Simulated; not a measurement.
Runs of the program on TiRu. Symmetry: Pm-3m, No. 221, cubic system. Conventional cell: a = 3.067 Å, b = 3.067 Å, c = 3.067 Å, α = 90.00°, β = 90.00°, γ = 90.00°. Ru (site symmetry m-3m) is surrounded by 8 Ti at 2.66 Å. Ti (site symmetry m-3m) is surrounded by 8 Ru at 2.66 Å.

| task | level | cell | points for each segment of the path | mesh quality | gap on the mesh (eV) | pressure (GPa) | relaxed volume (Å³/atom) |
| --- | --- | --- | --- | --- | --- | --- | --- |
| single point | PBE0 | as given | - | not flagged | 0.74 | -1.4 | - |
| relaxation of cell and atoms | HSEsol | relaxed | - | coarse | none | 0.0 | 13.92 |
| relaxation of cell and atoms | HF | relaxed | - | not flagged | 6.26 | 0.0 | (a) |
| relaxation of cell and atoms | HSE03 | relaxed | - | coarse | none | 0.0 | (b) |
| band structure | HSE03 | as given | 4 | coarse | none | -2.8 | - |

Alike in all rows: potentials or basis built-in PAW; no spin polarisation; k mesh 5 × 5 × 5; cutoff (eV) 420; smearing fermi-dirac 0.05 eV.

Problem. Fill in the values left out.

Solution. (a) 15.01; (b) 14.25.

Caveats: some runs use coarse meshes; the PAW data sets come from PBE, with cores solved anew for the run's functional, which leaves a small shift of forces and pressure; the plane-wave basis is chosen anew once the cell has moved, so the energies of steps on either side of that aren't comparable (some runs); odd divisions of the mesh miss points on the zone boundary, where band edges often lie, so the gap on the mesh can be too wide (some runs); the thresholds are loose for stress (some runs).

A k mesh can miss the band edges, and the runs leave out spin-orbit coupling on Ru.

A gap of «none» marks a metal or a gap under the smearing width.

Wall time of the runs with 2 atoms in the input: HSE03 band structure, 18 s on one NVIDIA H100 GPU, with 2 threads; HSEsol cell relaxation, 33 s on one NVIDIA H100 GPU, with 2 threads; HSE03 cell relaxation, 36 s on one NVIDIA H100 GPU, with 2 threads; PBE0 single point, 48 s on 2 threads; HF cell relaxation, 50 s on one NVIDIA H100 GPU, with 2 threads. They ran on 2 threads of AMD EPYC (Zen 3) or AMD EPYC 7R13 (Zen 3), plus one NVIDIA H100 GPU for 4 of the runs. Each time covers all that its run computed. The hosts were shared, and the program was a development build.
